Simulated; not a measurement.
**Te$_{2}$Rh under pressure**

Computed with an electronic-structure code, DFT PBE+D3(BJ), scalar-relativistic, plane waves, PAW. Settings: 420 eV cutoff, 12×12×8 k-mesh, Gaussian smearing of 0.10 eV, no spin polarisation.

Starting point, cell and atoms relaxed:

```xyz
3
Lattice="3.9159 0.0000 0.0000 -1.9580 3.3913 0.0000 0.0000 0.0000 5.2660" Properties=species:S:1:pos:R:3 pbc="T T T"
Te    0.0000    2.2609    1.3770
Te    1.9580    1.1304    3.8890
Rh    0.0000    0.0000    0.0000
```

Cell and atoms are relaxed at each pressure within the symmetry of the start, at zero temperature, so transitions that lower the symmetry aren't seen. The k-mesh given is that at zero pressure and may differ at others. a, b and c are the lengths of the cell vectors above.

A cell with an odd number of electrons and no spin polarisation is a metal by construction and may be lower with spin.

```
P (GPa) V (Å³/atom) V/V0  a (Å) b (Å) c (Å)
     -2        24.13  1.035  3.945  3.945  5.372
      0        23.31  1.000  3.916  3.916  5.266
      2        22.69  0.973  3.891  3.891  5.193
      5        21.95  0.942  3.855  3.855  5.117
     10        21.02  0.902  3.810  3.810  5.018
     20        19.71  0.846  3.734  3.734  4.898
     40        17.99  0.772  3.620  3.620  4.754
```

Task: What bulk modulus and pressure derivative fit these points?

Result: A third-order Birch–Murnaghan fit gives B0 = 70 GPa and B0' = 6.2.

Task: Which cell vector or vectors give way most up to 40 GPa?

Result: c: the changes are a -7.5 %, b -7.5 %, c -9.7 %.

Timing: 7 of the runs behind this (inputs of 3 atoms) took 62 s to 2.5 min of wall time each (median 78 s), on one thread of Arm Neoverse V2 (where recorded). Among them: PBE+D3(BJ) cell relaxation, 1.8 min. Some hosts were shared with other jobs. The program was a development build.
